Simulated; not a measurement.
**YN: relaxation of cell and atoms with BLYP**

The system is YN.

```xyz
2
Lattice="0.0000 2.6480 2.6480 2.6480 0.0000 2.6480 2.6480 2.6480 0.0000" Properties=species:S:1:pos:R:3 pbc="T T T"
Y     0.0000    0.0000    0.0000
N     1.3240    1.3240    1.3240
```

The cell comes from a database or a generator and needn't be the stable form of this composition.

```json
{
  "Program": "unnamed code",
  "Task": "relaxation of cell and atoms",
  "Functional": "BLYP",
  "Potentials or basis": "built-in PAW",
  "Cutoff": "420 eV (not typed: the program's choice for these potentials)",
  "k mesh": "9 × 9 × 9",
  "Occupations": "fermi-dirac, width 0.05 eV",
  "Spin": "no spin polarisation"
}
```

```json
{
  "Relaxed volume": "18.94 Å³/atom",
  "Relaxed cell": "a = 3.769 Å, b = 3.769 Å, c = 3.769 Å, α = 60.00°, β = 60.00°, γ = 60.00°",
  "Space group after relaxing (to 0.05 Å)": "F-43m (No. 216)",
  "Energy gained by relaxing": "2.6 meV/atom",
  "Ionic steps": "4",
  "Pressure after relaxing": "0.0 GPa",
  "Band gap on the k mesh": "2.26 eV, indirect (least direct gap 2.43 eV)"
}
```

The path:
| step | energy change (eV) | largest force (eV/Å) | volume (Å³) |
| --- | --- | --- | --- |
| 1 | 0.0000 | 0.0000 | 37.13 |
| 2 | -0.0016 | 0.0000 | 38.25 |
| 3 | -0.0036 | 0.0000 | 37.87 |
| 4 | -0.0052 | 0.0000 | 37.87 |

Final structure:
```
Y N
1.0
     0.00000    2.66542    2.66542
     2.66542    0.00000    2.66542
     2.66542    2.66542    0.00000
Y N
1 1
Direct
  0.00000 0.00000 0.00000
  0.25000 0.25000 0.25000
```

Levels at points of the mesh, in eV from the valence-band top:
```csv
k point,band 4,band 5,band 6,band 7,band 8,band 9,band 10,band 11,band 12
"(0.00, 0.00, 0.00)",-20.33,-11.64,-1.39,-1.39,-1.39,2.26,5.34,5.34,8.36
```

It took 4.6 s on 2 threads of Arm Neoverse V2, with other jobs on the host, peak memory 0.31 GiB.

Caveat: odd divisions of the mesh miss points on the zone boundary, where band edges often lie, so the gap on the mesh can be too wide; the plane-wave basis is chosen anew once the cell has moved, so the energies of steps on either side of that aren't comparable; the PAW data sets come from PBE, with cores solved anew for the run's functional, which leaves a small shift of forces and pressure. A k mesh can miss the band edges.
